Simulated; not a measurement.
Crystal: ZnNi.

```
CELL_PARAMETERS angstrom
2.90830 0.00000 0.00000
0.00000 2.90830 0.00000
0.00000 0.00000 2.90830
ATOMIC_POSITIONS crystal
Zn 0.50000 0.50000 0.50000
Ni 0.00000 0.00000 0.00000
```

| Property | Result |
| --- | --- |
| Program | unnamed code |
| Task | relaxation of cell and atoms |
| Functional | PBEsol |
| Potentials or basis | built-in PAW |
| Cutoff | 420 eV (not typed: the program's choice for these potentials) |
| k mesh | 9 × 9 × 9 |
| Occupations | gaussian, width 0.05 eV |
| Spin | collinear spin, ferromagnetic start |
| Starting moments | [0.0, 1.0] μB |
| Hubbard terms | Ni d U = 6 eV |

At the start: volume 12.30 Å³/atom.

Problem. Where does the relaxation end?

Solution. It ends after 7 steps and the volume is 11.37 Å³/atom (-7.5 %); space group Pm-3m (No. 221, to 0.05 Å); moment 0.18 μB per cell.

The path:
```
step  energy change (eV)  largest force (eV/Å)  volume (Å³)
   1              0.0000                0.0000        24.60
   2             -0.0580                0.0000        23.49
   3             -0.0705                0.0000        22.62
   4             -0.0708                0.0000        22.75
   5             -0.0708                0.0000        22.74
   6             -0.0693                0.0000        22.74
   7             -0.0693                0.0000        22.74
```

Final structure:
```cif
data_structure
_symmetry_space_group_name_H-M 'P 1'
_symmetry_Int_Tables_number 1
_cell_length_a 2.8333
_cell_length_b 2.8333
_cell_length_c 2.8333
_cell_angle_alpha 90.000
_cell_angle_beta 90.000
_cell_angle_gamma 90.000
_cell_volume 22.74
loop_
_atom_site_label
_atom_site_type_symbol
_atom_site_fract_x
_atom_site_fract_y
_atom_site_fract_z
_atom_site_occupancy
Zn1 Zn 0.50000 0.50000 0.50000 1
Ni1 Ni 0.00000 0.00000 0.00000 1
```

Caveat: the magnetic or orbital state may not be the lowest; the plane-wave basis is chosen anew once the cell has moved, so the energies of steps on either side of that aren't comparable; the PAW data sets come from PBE, with cores solved anew for the run's functional, which leaves a small shift of forces and pressure; the U is typed as a test and isn't derived for this compound.

Timing: the PBEsol+U cell relaxation behind this (2 atoms in its input) took 20 s of wall time on one thread of Arm Neoverse V2, with a peak memory of 0.34 GiB. Command: `dft run input.yaml --threads 1 --pin off --max-ram 2560MiB --backend cpu --events-out ev --progress --plain --runs-dir out`. The host was shared with other jobs. The program was a development build.
